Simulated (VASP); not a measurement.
# MoSe2 (P6_3/mmc) in VASP: further runs

Aim: see how the results for MoSe2 move with the level of theory and the settings. Levels: PBE+D3(BJ), rev-vdW-DF2. Tasks: band structure.

Everything below comes from runs of VASP 6.6.1. Logs are shortened: lines on timing, memory, paths and dates and some standing lists are left out, and cuts for length are marked.

## Step 1: Starting point

It takes space group P6_3/mmc (No. 194, hexagonal). Conventional cell: a = 3.279 Å, b = 3.279 Å, c = 12.725 Å, α = 90.00°, β = 90.00°, γ = 120.00°. Mo (site symmetry -6m2) is surrounded by 6 Se at 2.53 Å. Se (site symmetry 3m) has 3 Mo at 2.53 Å as nearest neighbours.

## Step 2: Band structure, PBE+D3(BJ)

The input, INCAR:

```
SYSTEM = MoSe2
ALGO     = Normal         ! electronic algorithm
EDIFF    = 1E-6           ! SCF threshold, eV
ENCUT    = 520            ! plane-wave cutoff, eV
GGA      = PE             ! functional
ICORELEVEL= 1            
ISIF     = 2              ! what is computed and relaxed
ISMEAR   = 0              ! smearing method
IVDW     = 12             ! dispersion correction
LASPH    = .TRUE.         ! aspherical terms in the spheres
LCHARG   = .FALSE.        ! write CHGCAR
LMAXMIX  = 4              ! l up to which the mixer works
LREAL    = .FALSE.        ! projectors in reciprocal space
LWAVE    = .FALSE.        ! write WAVECAR
NBANDS   = 35             ! bands
NELM     = 80             ! most SCF steps
PREC     = Accurate       ! precision mode
SIGMA    = 0.03           ! smearing width, eV
```

The input, KPOINTS:

```
k-points
0
G
  9 9 2
  0 0 0
```

The input, POSCAR:

```
MoSe2                                   
1.0
    3.2786638812      0.0000000000      0.0000000000
   -1.6393319406      2.8394062139      0.0000000000
    0.0000000000      0.0000000000     12.7249985784
  Mo              Se            
     2     4
Direct
     0.3333333300000021    0.6666666699999979    0.2500000000000000
     0.6666666699999979    0.3333333300000021    0.7500000000000000
     0.3333333300000021    0.6666666699999979    0.6183308924702402
     0.6666666699999979    0.3333333300000021    0.1183308924702402
     0.3333333300000021    0.6666666699999979    0.8816691075297598
     0.6666666699999979    0.3333333300000021    0.3816691075297598
```

The input, KPOINTS_OPT:

```
explicit points
186
Reciprocal
 0.0000000000  0.0000000000  0.0000000000 1
 0.0263157895  0.0000000000  0.0000000000 1
 0.0526315789  0.0000000000  0.0000000000 1
 0.0789473684  0.0000000000  0.0000000000 1
 0.1052631579  0.0000000000  0.0000000000 1
 0.1315789474  0.0000000000  0.0000000000 1
[... 178 lines left out ...]
 0.5000000000  0.0000000000  0.5000000000 1
 0.5000000000  0.0000000000  0.0000000000 1
```

Potentials or basis: VASP PAW PBE potentials, release 64 (Mo_sv, Se).

Run with:

```bash
cat potpaw_PBE.64/Mo_sv/POTCAR potpaw_PBE.64/Se/POTCAR > POTCAR
mpirun -np 1 vasp_std > vasp.out
```

OUTCAR:

```text
SYSTEM = MoSe2
   EDIFF = 1E-6
   ENCUT = 520
   GGA = PE
   ISIF = 2
   ISMEAR = 0
   IVDW = 12
   LASPH = .TRUE.
   LREAL = .FALSE.
   NELM = 80
   PREC = Accurate
 IVDW          = 12

 ion  position               nearest neighbor table
   1  0.333  0.667  0.250-   4 2.53   6 2.53   4 2.53   6 2.53   4 2.53   6 2.53
   2  0.667  0.333  0.750-   3 2.53   5 2.53   3 2.53   5 2.53   3 2.53   5 2.53
   3  0.333  0.667  0.618-   2 2.53   2 2.53   2 2.53
   4  0.667  0.333  0.118-   1 2.53   1 2.53   1 2.53
   5  0.333  0.667  0.882-   2 2.53   2 2.53   2 2.53
   6  0.667  0.333  0.382-   1 2.53   1 2.53   1 2.53

  LATTYP: Found a hexagonal cell.
 ALAT       =     3.2786638812
 C/A-ratio  =     3.8811537381

  Lattice vectors:

 A1 = (   3.2786638812,   0.0000000000,   0.0000000000)
 A2 = (  -1.6393319406,   2.8394062139,   0.0000000000)
 A3 = (   0.0000000000,   0.0000000000,  12.7249985784)

Analysis of symmetry for initial positions (statically):
=====================================================================
 Subroutine PRICEL returns:
 Original cell was already a primitive cell.

 Routine SETGRP: Setting up the symmetry group for a
 hexagonal supercell.

 Subroutine GETGRP returns: Found 24 space group operations
 (whereof 12 operations were pure point group operations)
 out of a pool of 24 trial point group operations.

The static configuration has the point symmetry D_3d.
 The point group associated with its full space group is D_6h.

Analysis of symmetry for dynamics (positions and initial velocities):
=====================================================================
 Subroutine PRICEL returns:
 Original cell was already a primitive cell.

 Routine SETGRP: Setting up the symmetry group for a
 hexagonal supercell.

 Subroutine GETGRP returns: Found 24 space group operations
 (whereof 12 operations were pure point group operations)
 out of a pool of 24 trial point group operations.

The dynamic configuration has the point symmetry D_3d.
 The point group associated with its full space group is D_6h.

 Subroutine INISYM returns: Found 24 space group operations
 (whereof 12 operations are pure point group operations),
 and found     1 'primitive' translations

----------------------------------------------------------------------------------------

                                     Primitive cell

  volume of cell :     118.4628

  direct lattice vectors                    reciprocal lattice vectors
     3.278663881  0.000000000  0.000000000     0.305002292  0.176093156  0.000000000
    -1.639331941  2.839406214  0.000000000     0.000000000  0.352186311  0.000000000
     0.000000000  0.000000000 12.724998578     0.000000000  0.000000000  0.078585470

  length of vectors
     3.278663881  3.278663883 12.724998578     0.352186311  0.352186311  0.078585470

  position of ions in fractional coordinates (direct lattice)
     0.333333330  0.666666670  0.250000000
     0.666666670  0.333333330  0.750000000
     0.333333330  0.666666670  0.618330892
     0.666666670  0.333333330  0.118330892
     0.333333330  0.666666670  0.881669108
     0.666666670  0.333333330  0.381669108

  ion indices of the primitive-cell ions
   primitive index   ion index
                 1           1
                 2           2
                 3           3
                 4           4
                 5           5
                 6           6

----------------------------------------------------------------------------------------

 KPOINTS: k-points

Automatic generation of k-mesh.
 Grid dimensions read from file:
 generate k-points for:    9    9    2

 Generating k-lattice:

  Cartesian coordinates                     Fractional coordinates (reciprocal lattice)
     0.033889144  0.019565906  0.000000000     0.111111111 -0.000000000  0.000000000
     0.000000000  0.039131812  0.000000000     0.000000000  0.111111111  0.000000000
     0.000000000  0.000000000  0.039292735     0.000000000  0.000000000  0.500000000

  Length of vectors
     0.039131812  0.039131812  0.039292735

[... 44 lines left out ...]

 number of electron      52.0000005 magnetization

 Free energy of the ion-electron system (eV)
  ---------------------------------------------------
  ext. energy  EPLUGINS =         0.00000000
  ---------------------------------------------------
  free energy    TOTEN  =       -39.81011330 eV

  energy without entropy =      -39.81011330  energy(sigma->0) =      -39.81011330

 the core state eigenenergies are
   1-  1s -19809.5023  2s  -2789.6466  2p  -2492.6501  3s   -466.8566  3p   -369.5635
       3d   -211.3838
   2-  1s -19809.5023  2s  -2789.6466  2p  -2492.6501  3s   -466.8566  3p   -369.5635
       3d   -211.3838
   3-  1s -12491.0072  2s  -1594.5270  2p  -1400.8737  3s   -201.2723  3p   -140.7453
       3d    -40.9345
   4-  1s -12491.0072  2s  -1594.5270  2p  -1400.8737  3s   -201.2723  3p   -140.7453
       3d    -40.9345
   5-  1s -12491.0072  2s  -1594.5270  2p  -1400.8737  3s   -201.2723  3p   -140.7453
       3d    -40.9345
   6-  1s -12491.0072  2s  -1594.5270  2p  -1400.8737  3s   -201.2723  3p   -140.7453
       3d    -40.9345

 E-fermi :   6.8654     XC(G=0): -10.8320

 val. band max:        6.7251461070   @ k =   0.0000   0.0000   0.0000
 cond. band min:       7.5673297370   @ k =   0.2222   0.1111   0.0000
 fundamental gap:      0.8421836301
 Fermi energy:         6.8654250121

 k-point     1 :       0.0000    0.0000    0.0000
  band No.  band energies     occupation
      1     -54.4807      2.00000
      2     -54.4807      2.00000
      3     -28.6505      2.00000
      4     -28.6505      2.00000
      5     -28.4531      2.00000
      6     -28.4531      2.00000
[... 27 lines left out ...]
     34       9.5780      0.00000
     35      12.0762      0.00000

 k-point     2 :       0.1111   -0.0000    0.0000
  band No.  band energies     occupation
      1     -54.4777      2.00000
      2     -54.4777      2.00000
      3     -28.6438      2.00000
      4     -28.6437      2.00000
      5     -28.4857      2.00000
      6     -28.4857      2.00000
[... 27 lines left out ...]
     34       9.5570      0.00000
     35      12.9523      0.00000
[... 796 lines left out ...]
     34      10.5360      0.00000
     35      12.9442      0.00000

 k-point    24 :       0.3333    0.3333    0.5000
  band No.  band energies     occupation
      1     -54.4521      2.00000
      2     -54.4521      2.00000
      3     -28.6588      2.00000
      4     -28.6588      2.00000
      5     -28.6269      2.00000
      6     -28.6269      2.00000
[... 27 lines left out ...]
     34      10.6312      0.00000
     35      13.0194      0.00000

------------------------ aborting loop because EDIFF is reached ----------------------------------------

 Edisp (eV)   -2.87377

 E8    (eV) :    -1.2398

  FORCE on cell =-STRESS in cart. coord.  units (eV):
  Direction    XX          YY          ZZ          XY          YZ          ZX
  --------------------------------------------------------------------------------------
  -------------------------------------------------------------------------------------
  Total       0.01585     0.01585     0.04344    -0.00000    -0.00000    -0.00000
  in kB       0.21441     0.21441     0.58747    -0.00000    -0.00000    -0.00000
  external pressure =        0.34 kB  Pullay stress =        0.00 kB

 VOLUME and BASIS-vectors are now :
 -----------------------------------------------------------------------------
  energy-cutoff  :      520.00
  volume of cell :      118.46
      direct lattice vectors                 reciprocal lattice vectors
     3.278663881  0.000000000  0.000000000     0.305002292  0.176093156  0.000000000
    -1.639331941  2.839406214  0.000000000     0.000000000  0.352186311  0.000000000
     0.000000000  0.000000000 12.724998578     0.000000000  0.000000000  0.078585470

 POSITION                                       TOTAL-FORCE (eV/Angst)
 -----------------------------------------------------------------------------------
     -0.00000      1.89294      3.18125        -0.000000      0.000000      0.000000
      1.63933      0.94647      9.54375         0.000000     -0.000000      0.000000
     -0.00000      1.89294      7.86826        -0.000000      0.000000     -0.000292
      1.63933      0.94647      1.50576        -0.000000      0.000000     -0.000292
     -0.00000      1.89294     11.21924         0.000000      0.000000      0.000292
      1.63933      0.94647      4.85674        -0.000000     -0.000000      0.000292
 -----------------------------------------------------------------------------------
    total drift:                               -0.000013      0.000008     -0.000000

  FREE ENERGIE OF THE ION-ELECTRON SYSTEM (eV)
  ---------------------------------------------------
  free  energy   TOTEN  =       -42.6838789467 eV

  energy  without entropy=      -42.6838789467  energy(sigma->0) =      -42.68387895
```

Wall time 4.2 min (1 thread of AMD EPYC 9R45 (Zen 5), shared host); peak memory 0.27 GiB.

What came out:

```
Free energy                : -42.6839 eV
Pressure                   : 0.0 GPa
Band gap on the k mesh     : 0.84 eV, indirect (least direct gap 1.46 eV)
Band gap along the path    : 0.74 eV, indirect (least direct gap 1.46 eV)
Dispersion energy per atom : -0.479 eV
```

Levels at the corners of the path, in eV from the valence-band top:
```
point  band 22  band 23  band 24  band 25  band 26  band 27  band 28  band 29  band 30  band 31
    Γ    -1.48    -1.48    -1.19    -0.67     0.00     2.46     2.46     2.54     2.54     2.60
    M    -2.25    -1.24    -1.20    -1.13    -0.87     1.55     1.60     1.78     2.17     2.63
    M    -2.25    -1.24    -1.20    -1.13    -0.87     1.55     1.60     1.78     2.17     2.63
    K    -3.74    -2.39    -2.39    -0.54    -0.30     1.16     1.16     1.50     2.63     2.63
    K    -3.74    -2.39    -2.39    -0.54    -0.30     1.16     1.16     1.50     2.63     2.63
    Γ    -1.48    -1.48    -1.19    -0.67     0.00     2.46     2.46     2.54     2.54     2.60
    Γ    -1.48    -1.48    -1.19    -0.67     0.00     2.46     2.46     2.54     2.54     2.60
    A    -1.51    -1.51    -1.51    -0.16    -0.16     2.47     2.47     2.47     2.47     2.75
    A    -1.51    -1.51    -1.51    -0.16    -0.16     2.47     2.47     2.47     2.47     2.75
    L    -2.45    -1.17    -1.17    -1.04    -1.04     1.57     1.57     1.99     1.99     3.14
    L    -2.45    -1.17    -1.17    -1.04    -1.04     1.57     1.57     1.99     1.99     3.14
    H    -3.14    -2.63    -2.63    -0.44    -0.44     1.17     1.17     2.04     2.04     2.70
    H    -3.14    -2.63    -2.63    -0.44    -0.44     1.17     1.17     2.04     2.04     2.70
    A    -1.51    -1.51    -1.51    -0.16    -0.16     2.47     2.47     2.47     2.47     2.75
    L    -2.45    -1.17    -1.17    -1.04    -1.04     1.57     1.57     1.99     1.99     3.14
    M    -2.25    -1.24    -1.20    -1.13    -0.87     1.55     1.60     1.78     2.17     2.63
    K    -3.74    -2.39    -2.39    -0.54    -0.30     1.16     1.16     1.50     2.63     2.63
    H    -3.14    -2.63    -2.63    -0.44    -0.44     1.17     1.17     2.04     2.04     2.70
```

Core levels (eV, on the scale of the bands):
| atom | levels |
| --- | --- |
| 1 Mo | 1s -19809.5, 2s -2789.6, 2p -2492.7, 3s -466.9, 3p -369.6, 3d -211.4 |
| 2 Mo | 1s -19809.5, 2s -2789.6, 2p -2492.7, 3s -466.9, 3p -369.6, 3d -211.4 |
| 3 Se | 1s -12491.0, 2s -1594.5, 2p -1400.9, 3s -201.3, 3p -140.7, 3d -40.9 |
| 4 Se | 1s -12491.0, 2s -1594.5, 2p -1400.9, 3s -201.3, 3p -140.7, 3d -40.9 |
| 5 Se | 1s -12491.0, 2s -1594.5, 2p -1400.9, 3s -201.3, 3p -140.7, 3d -40.9 |
| 6 Se | 1s -12491.0, 2s -1594.5, 2p -1400.9, 3s -201.3, 3p -140.7, 3d -40.9 |

Caveat: the mesh misses the band edges, which the band path finds closer together. As with any semilocal functional, this PBE gap is likely too small.

[end of part 1 of 2]
